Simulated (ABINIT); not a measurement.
# MoPt (P-6m2) in ABINIT: settings compared, part 2 of 2

ABINIT 10.8.3 (patched build). Earlier steps stand in the parts before.

### 6 Relaxation of cell and atoms, revPBE

run.abi

```
# Pseudopotentials
pp_dirpath "./"
pseudos "Pt.GGA_PBE-JTH.xml, Mo.GGA_PBE-JTH.xml"

# Structure
acell 5.3318145023 5.3318145022 8.5549564621
rprim
     1.0000000000     0.0000000000     0.0000000000
    -0.5000000000     0.8660254038     0.0000000000
     0.0000000000     0.0000000000     1.0000000000
ntypat 2
znucl 78 42
natom 2
typat 1 2
xred
     0.3333333333     0.6666666667     0.5000000000
     0.6666666667     0.3333333333     0.0000000000
chkprim 0
chksymtnons 0
tolsym 1.0e-6

# Plane-wave basis
ecut 517.016339 eV
pawecutdg 38.0
pawxcdev 0
pawovlp -1

# k points
kptopt 1
ngkpt 11 11 6
nshiftk 1
shiftk 0.0 0.0 0.0

# Exchange and correlation
ixc 14

# Bands and occupations
nband 16
occopt 3
tsmear 0.05 eV

# SCF cycle
nstep 100
tolvrs 1.0e-9

# Output
iomode 3
prtwf 0
prtden 0
prteig 0
prtebands 0
enunit 2

# Relaxation
ionmov 2
ntime 60
tolmxf 5.0e-5
optcell 2
dilatmx 1.08
ecutsm 0.5
```

Potentials or basis: JTH PAW PBE v2.0.

Launch:

```sh
$ abinit run.abi > log 2>&1
```

run.abo:

```text
.Version 10.8.3 of ABINIT
 Symmetries : space group P-6 m 2 (#187); Bravais hP (primitive hexag.)
================================================================================
 Values of the parameters that define the memory need of the present run
     intxc =       0    ionmov =       2      iscf =      17    lmnmax =      18
     lnmax =       6     mgfft =      40  mpssoang =       3    mqgrid =    3001
     natom =       2  nloc_mem =       2    nspden =       1   nspinor =       1
    nsppol =       1      nsym =      12    n1xccc =       1    ntypat =       2
    occopt =       3   xclevel =       2
       mpw =        1063          nfft =       23040          nkpt =          64
 PAW method is used; the additional fine FFT grid is defined by:
   mgfftf=        54    nfftf =     55296
================================================================================
================================================================================

--------------------------------------------------------------------------------
------------- Echo of variables that govern the present computation ------------
--------------------------------------------------------------------------------
 -outvars: echo values of preprocessed input variables --------
            acell      5.3318145023E+00  5.3318145022E+00  8.5549564621E+00 Bohr
              amu      1.95080000E+02  9.59400000E+01
          chkprim           0
      chksymtnons           0
          dilatmx      1.08000000E+00
             ecut      1.90000000E+01 Hartree
           ecutsm      5.00000000E-01 Hartree
           enunit           2
           ionmov           2
                       outvar_i_n : Printing only first  50 k-points.
              ixc          14
                       outvar_i_n : Printing only first  50 k-points.
         kptrlatt       11    0    0      0   11    0      0    0    6
          kptrlen      5.13297388E+01
            natom           2
            nband          16
            ngfft          24      24      40
          ngfftdg          32      32      54
             nkpt          64
            nstep         100
             nsym          12
            ntime          60
           ntypat           2
                       prtocc : prtvol=0, do not print more k-points.
           occopt           3
          optcell           2
        pawecutdg      3.80000000E+01 Hartree
          pawovlp     -1.0000000000E+00
         pawxcdev           0
           prtden           0
        prtebands           0
           prteig           0
            prtwf           0
[... 721 lines left out ...]
 Fermi (or HOMO) energy (eV) =  11.44701   Average Vxc (eV)= -12.45607
 Eigenvalues (   eV  ) for nkpt=  64  k points:
 kpt#   1, nband= 16, wtk=  0.00138, kpt=  0.0000  0.0000  0.0000 (reduced coord)
 -49.75935  -23.93854  -23.21389  -23.21389    2.28263    5.15477    7.74185    7.74185
   8.96730    9.11214    9.11214   10.75767   10.75767   11.70785   13.53595   13.53595
 prteigrs : prtvol=0 or 1, do not print more k-points.

--- !EnergyTerms
iteration_state     : {dtset: 1, itime: 6, icycle: 1, }
comment             : Components of total free energy in Hartree
kinetic             :  1.75401434623253E+01
hartree             :  1.35827995149626E+01
xc                  : -6.74409145466428E+00
Ewald energy        : -8.89108862715713E+01
psp_core            :  6.76542359066404E+00
local_psp           : -4.92755825702328E+01
PAW spherical_terms :  1.12869358251515E+01
internal            : -9.57552579033648E+01
'-kT*entropy'       : -4.01616464647202E-04
total_energy        : -9.57556595198295E+01
total_energy_eV     : -2.60564423643273E+03
...

--- !EnergyTermsDC
iteration_state     : {dtset: 1, itime: 6, icycle: 1, }
comment             : '"Double-counting" decomposition of free energy'
band_energy         : -4.24467110647090E+00
Ewald energy        : -8.89108862715713E+01
psp_core            :  6.76542359066404E+00
xc_dc               : -1.19489088830785E+01
PAW spherical_terms :  2.58375845065088E+00
internal            : -9.57552842198057E+01
'-kT*entropy'       : -4.01616464647202E-04
total_energy_dc     : -9.57556858362704E+01
total_energy_dc_eV  : -2.60564495253957E+03
...

--- !EnergyTermsWithPAWCore
iteration_state     : {dtset: 1, itime: 6, icycle: 1, }
comment             : 'Components of total free energy, including PAW core contributions'
Total energy        : -2.24633174635808E+04
Total energy DC     : -2.24633174898973E+04
Total energy (eV)   : -6.11258007867588E+05
Total energy DC (eV): -6.11258008583694E+05
...

 Cartesian components of stress tensor (hartree/bohr^3)
  sigma(1 1)=  1.82696890E-07  sigma(3 2)=  0.00000000E+00
  sigma(2 2)=  1.82696941E-07  sigma(3 1)=  0.00000000E+00
  sigma(3 3)=  3.05941592E-07  sigma(2 1)= -3.46499532E-13

-Cartesian components of stress tensor (GPa)         [Pressure= -6.5838E-03 GPa]
- sigma(1 1)=  5.37512808E-03  sigma(3 2)=  0.00000000E+00
- sigma(2 2)=  5.37512957E-03  sigma(3 1)=  0.00000000E+00
- sigma(3 3)=  9.00111239E-03  sigma(2 1)= -1.01943682E-08

== END DATASET(S) ==============================================================
================================================================================

 -outvars: echo values of variables after computation  --------
            acell      5.3312938641E+00  5.3312938640E+00  8.5894500700E+00 Bohr
           etotal     -9.5755685836E+01
            fcart     -0.0000000000E+00 -5.8319780678E-29 -0.0000000000E+00
                      -0.0000000000E+00  5.8319780678E-29 -0.0000000000E+00
            rprim      1.0000000000E+00  0.0000000000E+00  0.0000000000E+00
                      -4.9999999999E-01  8.6602540379E-01  0.0000000000E+00
                       0.0000000000E+00  0.0000000000E+00  1.0000000000E+00
           strten      1.8269689017E-07  1.8269694051E-07  3.0594159166E-07
                       0.0000000000E+00  0.0000000000E+00 -3.4649953194E-13
           xangst     -1.2342243768E-10  1.6288201266E+00  2.2726706141E+00
                       1.4105996077E+00  8.1441006336E-01  0.0000000000E+00
             xred      3.3333333330E-01  6.6666666670E-01  5.0000000000E-01
                       6.6666666663E-01  3.3333333337E-01  0.0000000000E+00
 Calculation completed.
```

What came out:

| Item | Value |
| --- | --- |
| Free energy | -2605.6450 eV |
| Relaxed volume | 15.67 Å³/atom |
| Relaxed cell | a = 2.821 Å, b = 2.821 Å, c = 4.545 Å, α = 90.00°, β = 90.00°, γ = 120.00° |
| Space group after relaxing (to 0.05 Å) | P-6m2 (No. 187) |
| Energy gained by relaxing | 0.4 meV/atom |
| Ionic steps | 6 |
| Pressure after relaxing | 0.0 GPa |
| Band gap on the k mesh | none (metal or under the smearing width) |
| Valence electrons inside the program's atomic spheres | Pt 8.65; Mo 11.23 |

The path:
```
step  energy change (eV)  largest force (eV/Å)  pressure (GPa)  volume (Å³)
   1              0.0000                0.0000            1.04        31.21
   2             -0.0006                0.0000            0.20        31.31
   3             -0.0007                0.0000           -0.11        31.35
   4             -0.0007                0.0000           -0.12        31.34
   5             -0.0007                0.0000           -0.03        31.33
   6             -0.0007                0.0000           -0.01        31.33
```

Final structure:
```cif
data_structure
_symmetry_space_group_name_H-M 'P 1'
_symmetry_Int_Tables_number 1
_cell_length_a 2.8212
_cell_length_b 2.8212
_cell_length_c 4.5453
_cell_angle_alpha 90.000
_cell_angle_beta 90.000
_cell_angle_gamma 120.000
_cell_volume 31.33
loop_
_atom_site_label
_atom_site_type_symbol
_atom_site_fract_x
_atom_site_fract_y
_atom_site_fract_z
_atom_site_occupancy
Pt1 Pt 0.33333 0.66667 0.50000 1
Mo1 Mo 0.66667 0.33333 0.00000 1
```

Levels at points of the mesh, in eV from the Fermi level:
```csv
k point,band 8,band 9,band 10,band 11,band 12,band 13,band 14,band 15,band 16
"(0.00, 0.00, 0.00)",-3.71,-2.48,-2.33,-2.33,-0.69,-0.69,0.26,2.09,2.09
"(0.00, 0.00, 0.50)",-3.84,-3.84,-2.62,-2.62,-2.06,0.05,0.05,2.00,2.00
```

Caveat: the PAW data sets were made with another functional, which shifts forces and pressure a little. The run has no spin-orbit coupling, so splittings on Pt are missing.

### 7 Summary

```csv
level,gap on the mesh (eV),pressure (GPa),relaxed volume (Å³/atom)
PBEsol,none,0.0,15.03
RPBE,none,0.0,15.73
BLYP,none,0.0,16.29
AM05,none,0.0,14.93
revPBE,none,0.0,15.67
```

Alike in all rows: task relaxation of cell and atoms; potentials or basis JTH PAW PBE v2.0; no spin polarisation; cell relaxed; k mesh 11 × 11 × 6; cutoff (eV) 517; smearing fermi-dirac 0.05 eV.

Caveats: the PAW data sets were made with another functional, which shifts forces and pressure a little.

Total energies depend on the potentials used, so only differences within one code and one set of settings carry meaning.
